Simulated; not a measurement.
BaAs2Ru2:

```
CELL_PARAMETERS angstrom
-2.08560 2.08560 6.21246
2.08560 -2.08560 6.21246
2.08560 2.08560 -6.21246
ATOMIC_POSITIONS crystal
Ba 0.00000 0.00000 0.00000
Ru 0.25000 0.75000 0.50000
Ru 0.75000 0.25000 0.50000
As 0.34863 0.34863 0.00000
As 0.65137 0.65137 0.00000
```

The cell is a database's computed one.

- Program: an electronic-structure code
- Task: relaxation of cell and atoms
- Functional: PBEsol
- Potentials or basis: built-in PAW
- Cutoff: 420 eV (not typed: the program's choice for these potentials)
- k mesh: 9 × 9 × 9
- Occupations: fermi-dirac, width 0.05 eV
- Spin: no spin polarisation

At the start: volume 21.62 Å³/atom.

Problem. How do energy, volume and symmetry change on relaxing?

Solution. It ends after 6 steps and the volume is 20.69 Å³/atom (-4.3 %); space group I4/mmm (No. 139, to 0.05 Å).

The path:
| step | energy change (eV) | largest force (eV/Å) | volume (Å³) |
| --- | --- | --- | --- |
| 1 | 0.0000 | 0.0600 | 108.09 |
| 2 | -0.0323 | 0.1829 | 101.55 |
| 3 | -0.0477 | 0.0348 | 103.78 |
| 4 | -0.0484 | 0.0136 | 103.59 |
| 5 | -0.0486 | 0.0004 | 103.46 |
| 6 | -0.0479 | 0.0003 | 103.46 |

Final structure:
```
Ba Ru As
1.0
    -2.07111    2.07111    6.02973
     2.07111   -2.07111    6.02973
     2.07111    2.07111   -6.02973
Ba Ru As
1 2 2
Direct
  0.00000 0.00000 0.00000
  0.25000 0.75000 0.50000
  0.75000 0.25000 0.50000
  0.35202 0.35202 0.00000
  0.64798 0.64798 0.00000
```

Caveat: the plane-wave basis is chosen anew once the cell has moved, so the energies of steps on either side of that aren't comparable; the PAW data sets come from PBE, with cores solved anew for the run's functional, which leaves a small shift of forces and pressure.

Time and hardware: the PBEsol cell relaxation behind this (5 atoms in its input) took 67 s (wall time) on 2 threads of Arm Neoverse V2, with a peak memory of 0.6 GiB. The command was `dft run input.yaml --threads 2 --pin off --max-ram 5632MiB --backend cpu --events-out ev --progress --plain --runs-dir out`. The host was shared, and the program was a development build.
